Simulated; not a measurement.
Input and command of a calculation (plane waves; scalar-relativistic PAW potentials unless the input names others):

```yaml
crystal:
  lattice:
    - [4.2081452791, -0.0001815469, -9.23182e-05]
    - [-2.10422764, 3.6431854971, -6.69772e-05]
    - [-0.0001157182, -0.0002387084, 6.8988114944]
  atoms:
    - { symbol: In, position: [0.6665329986, 0.3326842756, 0.5000965246] }
    - { symbol: In, position: [0.3334842581, 0.6673389464, 5.4479e-05] }
    - { symbol: P, position: [0.6668257025, 0.334026115, 0.8749455556] }
    - { symbol: P, position: [0.3331570407, 0.665950663, 0.3749054408] }
kpoints:
  mp_grid: { grid: [6, 6, 4] }
hamiltonian:
  xc: pbe
  pseudopotentials: { kind: paw, source: dft }
scf:
  occupations: { method: gaussian, width: 0.05 }
  lower_state_search: "off"
output:
  forces: true
  eigenvalues: true
  stress: true
```

```bash
dft run input.yaml --threads 1 --pin off --max-ram 2560MiB --backend cpu --events-out ev --progress --plain --runs-dir out
```

Abridged log:
```
Pseudopotentials: kind: paw
Pseudopotential: In, paw, valence charge 21, recommended cutoff 710 eV (normal)
Pseudopotential: P, paw, valence charge 5, recommended cutoff 600 eV (normal)
Functional definition: PBE
Crystal: 4 atoms, lattice volume = 105.763 Å³
Basis set: ecut = 710 eV, 4543 PW (Γ), exchange–correlation on 90×90×144 points (8 copies of the dense FFT grid, shifted against one another)
Bands: 32, of which v1, the nominal top of the filled ones, is band 26 counted from 1 (25 counted from 0)
Symmetry: 1 space group operations
Space group: P1 (ITA 1), of the structure as read, at distance tolerance 4.7e-5 Å
k-points: 76 of 144 (time reversal used)
Initial density: superposition of atomic densities (chi_scale 0.1, normalization cell, long waves kept (reshape's long-wave potential 0.00 eV rms))
Initial wavefunctions: pseudopotential atomic-orbital guess
Functional: x = pbe(κ = 0.804, μ = 0.21951497), c = pbe(β = 0.06672455)
SCF iter   1: F=—  HF=-19447.136412 eV  |F-HF|=—  |Δ(HF+E_count)|=         —  Δρ=3.23e-2  dr2=1.66e0  ethr=3.10e-3  ⟨swp⟩=7.7  Hψ=11281  notcnv=0
SCF iter   2: F=—  HF=-19446.777413 eV  |F-HF|=—  |Δ(HF+E_count)|=   3.59e-1  Δρ=1.73e-2  dr2=3.48e-1  ethr=3.10e-3  ⟨swp⟩=2.1  Hψ=3439  notcnv=0  defer=118
SCF iter   3: F=—  HF=-19446.730322 eV  |F-HF|=—  |Δ(HF+E_count)|=   4.71e-2  Δρ=4.28e-3  dr2=2.42e-2  ethr=6.70e-4  ⟨swp⟩=2.0  Hψ=3093  notcnv=0  defer=42
automatic band count: iteration 3 solves 31 bands in place of 32: the levels show a gap, and the empty bands left out lie too high to hold charge; the band table lists the bands solved (type scf.n_extra_bands for more)
SCF iter   4: F=—  HF=-19446.736127 eV  |F-HF|=—  |Δ(HF+E_count)|=   5.80e-3  Δρ=8.93e-4  dr2=1.46e-3  ethr=4.65e-5  ⟨swp⟩=2.0  Hψ=3207  notcnv=0  defer=42
SCF iter   5: F=—  HF=-19446.738052 eV  |F-HF|=—  |Δ(HF+E_count)|=   1.92e-3  Δρ=3.22e-4  dr2=1.22e-4  ethr=2.81e-6  ⟨swp⟩=2.0  Hψ=3010  notcnv=0  defer=42
SCF iter   6: F=—  HF=-19446.738340 eV  |F-HF|=—  |Δ(HF+E_count)|=   2.88e-4  Δρ=5.01e-5  dr2=2.77e-6  ethr=2.35e-7  ⟨swp⟩=2.0  Hψ=2940  notcnv=0  defer=42
SCF iter   7: F=—  HF=-19446.738474 eV  |F-HF|=—  |Δ(HF+E_count)|=   1.34e-4  Δρ=1.08e-5  dr2=1.88e-7  ethr=5.33e-9  ⟨swp⟩=2.7  Hψ=3897  notcnv=0  defer=42
SCF iter   8: F=-19446.738474 eV  HF=-19446.738474 eV  |F-HF|=7.92e-9  |Δ(HF+E_count)|=   3.63e-7  Δρ=2.95e-6  dr2=8.30e-9  ethr=1.92e-10  ⟨swp⟩=9.9  Hψ=10380  notcnv=0
SCF 1 converged in 8 iterations: F = -19446.738474 eV  dr2 = 8.30e-9
SCF converged after 8 iterations
Free energy (F): -19446.738474 eV
Harris-Foulkes:  -19446.738474 eV  (|F-HF|=7.92e-9)
Internal energy: -19446.738474 eV  (E = F + TS)
E sigma→0 (E₀):  -19446.738474 eV
Fermi energy:    7.644614 eV
--- Forces (eV/Å), atoms counted from 1 ---
  atom   1  In    -0.00085487     0.00141202     0.00025036
  atom   2  In     0.00084354    -0.00208741     0.00286757
  atom   3  P      0.00024897    -0.00137576    -0.00283059
  atom   4  P     -0.00023775     0.00205085    -0.00030325
--- Stress (GPa, compression-positive) ---
        0.021543       0.001524       0.000989
        0.001524       0.030782       0.001075
        0.000989       0.001075       0.015763
  P = ⅓ Tr σ = 0.0227 GPa (0.227 kbar)
```

Apart from outputs, empty bands and the relaxation, which only the reference makes, the input differs from a reference run on usual settings in scf.lower_state_search: not typed → "off"; hamiltonian.pseudopotentials: not typed → {"kind": "paw", "source": "dft"}; basis.ecutwfc: 420 → not typed. The reference, at the same geometry, ended its own course with pressure 0.01 GPa, largest force 0.004 eV/Å, gap on the mesh 0.50 eV. This run converged in 8 SCF iterations with a total energy on another zero, pressure 0.02 GPa, largest force 0.004 eV/Å, gap on the mesh 0.50 eV.

It took 41 s on 1 thread of Arm Neoverse V1, on a shared host, peak memory 0.68 GiB.